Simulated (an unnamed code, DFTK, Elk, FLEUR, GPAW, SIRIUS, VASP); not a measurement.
## One calculation of AgCl, 7 ways

```
Ag Cl
1.0
     0.00000    2.73500    2.73500
     2.73500    0.00000    2.73500
     2.73500    2.73500    0.00000
Ag Cl
1 1
Direct
  0.00000 0.00000 0.00000
  0.50000 0.50000 0.50000
```

Alike in all runs: task equation of state; functional PBEsol; k mesh 8 × 8 × 8; occupations fermi-dirac, width 0.05 eV; no spin polarisation; no spin-orbit coupling.

```csv
program and potentials,plane-wave cutoff (eV),notes,equilibrium volume (Å³/atom),bulk modulus (GPa)
"Elk, all-electron APW+lo, large basis",-,-,20.21,56.6
"DFTK, PseudoDojo SR PBEsol 0.4.1 standard (PBEsol)",1116,-,20.21,56.7
"FLEUR, all-electron, FLAPW",-,-,?,?
"unnamed code, all-electron LAPW, scalar-relativistic",-,-,20.21,56.6
"GPAW, PAW data sets generated for this functional",600,-,20.28,56.4
"SIRIUS, PseudoDojo 0.4.1 PBEsol standard (scalar relativistic)",1127,-,20.21,56.7
"VASP, PBE PAW files Ag, Cl, 520 eV",520,potentials made for PBE,20.20,56.6
```

Question: Estimate from the other rows what the run with FLEUR, all-electron, FLAPW gave.

Answer: Equilibrium volume 20.22 Å³/atom; bulk modulus 56.6 GPa. The other rows, which needn't bracket it: equilibrium volume 20.20 to 20.28; bulk modulus 56.4 to 56.7.
